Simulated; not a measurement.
# Does relaxation matter for the field gradients of NaH with Se replacing H?

Start: a supercell of NaH (rock salt type, Fm-3m) built from a computed structure from the Materials Project (it need not be an observed phase), with all atoms left at the host's positions.

Space group Fm-3m (No. 225); a = 14.3185 Å.

| site | Wyckoff | site symmetry | x | y | z |
| --- | --- | --- | --- | --- | --- |
| Na1 | 32f | .3m | 0.3333 | 0.8333 | 0.8333 |
| Na2 | 24e | 4m.m | 0.5000 | 0.0000 | 0.8333 |
| Na6 | 48h | m.m2 | 0.8333 | 0.1667 | 0.0000 |
| Na27 | 4a | m-3m | 0.0000 | 0.5000 | 0.5000 |
| Se | 4b | m-3m | 0.5000 | 0.0000 | 0.0000 |
| H29 | 48i | m.m2 | 0.6667 | 0.1667 | 0.0000 |
| H32 | 32f | .3m | 0.8333 | 0.1667 | 0.1667 |
| H42 | 24e | 4m.m | 0.0000 | 0.5000 | 0.3333 |

One atom of each set is listed; the run and its k-mesh use a cell of 54 atoms with edges of 10.12, 10.12, 10.12 Å.

Method: Kohn–Sham DFT, PBE, plane waves and PAW, scalar-relativistic, 420 eV cutoff, Γ-centred 3×3×3 k-points, Fermi–Dirac smearing 0.01 eV, cell charge -1.

The largest force at the start is 1.7 eV/Å. Relaxing the ions at fixed cell moves them by 0.220 Å at most (atom 5, Na) and 0.102 Å rms.

```csv
site,moved (Å),first shell before,first shell after,V_zz before (10²¹ V/m²),η before
Na1,0.047,6 H at 2.39 Å,6 H at 2.37–2.42 Å,0.016,0.00
Na2,0.220,"5 H at 2.39 Å, 1 Se at 2.39 Å","1 H at 2.23 Å, 1 Se at 2.61 Å; also 4 H at 2.49 Å",-1.79,0.00
Na6,0.018,6 H at 2.39 Å,6 H at 2.28–2.40 Å,0.11,0.18
Se,0.000,6 Na at 2.39 Å,6 Na at 2.61 Å,0.00,–
H29,0.138,6 Na at 2.39 Å,6 Na at 2.28–2.49 Å,-0.018,0.03
H42,0.060,6 Na at 2.39 Å,6 Na at 2.23–2.40 Å,<0.005,–
```

**Question.** What are V_zz and η after the relaxation?

**Answer.** 

```json
{"site": "Na1", "V_zz after": "0.16", "η after": "0.00", "change of V_zz": "+0.15"}
{"site": "Na2", "V_zz after": "-1.83", "η after": "0.00", "change of V_zz": "-0.04"}
{"site": "Na6", "V_zz after": "-0.27", "η after": "0.01", "change of V_zz": "–"}
{"site": "Se", "V_zz after": "0.00", "η after": "–", "change of V_zz": "0.00"}
{"site": "H29", "V_zz after": "-0.046", "η after": "0.38", "change of V_zz": "-0.03"}
{"site": "H42", "V_zz after": "0.062", "η after": "0.00", "change of V_zz": "+0.06"}
```

The largest change of V_zz along a kept axis is on Na1, from 0.016 to 0.16. In per cent, |V_zz| changes by +2 on Na (all sites that start above 0.5). On Na6 the largest principal value lies along another axis in the second run, so the two V_zz can't be compared directly. Other sites with |V_zz| of 0.02 or less aren't listed.

The defect repeats with the cell of 54 atoms, so it feels its images: sites between two images don't show the values beside a lone defect, and zeros or small values of η there can come from the images' arrangement. A uniform background compensates the cell's charge.
Before: The neighbours have not yet relaxed around the defect (largest force 1.7 eV/Å), so a real crystal will differ.
After: The relaxation keeps the site symmetry m-3m of the start, so the impurity can't leave its site; a start off the site could end lower.

Cost: of two timed runs behind this (inputs of 54 atoms), the shorter took 68 s of wall time and the longer 3.5 min, on one thread of Arm Neoverse V2. Launch command: `dft run input.yaml --threads 1 --pin off --max-ram 3072MiB --backend cpu --events-out ev --progress --plain --runs-dir out`. The machines were shared, and the program was a development build.
